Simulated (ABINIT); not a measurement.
The system is SnS2 (Berndtite-2T).

```
Sn S
1.0
     3.63900    0.00000    0.00000
    -1.81950    3.15147    0.00000
     0.00000    0.00000    5.86800
Sn S
1 2
Direct
  0.00000 0.00000 0.00000
  0.66667 0.33333 0.75000
  0.33333 0.66667 0.25000
```

Base run:

| Quantity | Value |
| --- | --- |
| Program | ABINIT 10.8.3 (patched build) |
| Functional | revPBE |
| Potentials or basis | JTH PAW PBE v2.0 |
| Cutoff | 707 eV |
| k mesh | 8 × 8 × 5 |
| Occupations | fermi-dirac, width 0.05 eV |
| Spin | no spin polarisation |

Its results: band gap on the k mesh 1.53 eV, indirect (least direct gap 2.00 eV); pressure 5.6 GPa; largest force 0.262 eV/Å.

**Question.** After a change of settings the same cell gave: band gap on the k mesh 1.44 eV, indirect (least direct gap 1.88 eV); pressure 8.6 GPa; largest force 0.519 eV/Å. Which change was it?
A. functional from revPBE to WC
B. functional from revPBE to PBEsol
C. functional from revPBE to PBE
D. functional from revPBE to BLYP

**Answer.** D.

Caveats: the PAW data sets were made with another functional, which shifts forces and pressure a little; spin-orbit coupling is left out, which moves the levels of the heavy elements; an odd mesh through Γ misses points on the zone boundary, where band edges often lie; this functional lacks dispersion, which binds the layers, so the pressure and a relaxed spacing across them are unreliable.

Time and hardware: 10 timed runs behind this (inputs of 3 atoms) needed 49 to 62 s of wall time each (median 56 s), on one thread of AMD EPYC 9R45 (Zen 5) or Arm Neoverse V2. Of these: BLYP single point, 54 s; PBE single point, 56 s; WC single point, 56 s; revPBE single point, 56 s; PBE band structure, 59 s; PBEsol single point, 62 s. Launch command: `abinit run.abi > log 2>&1`. This isn't a like-for-like benchmark. The hosts were shared, so the times are rough.
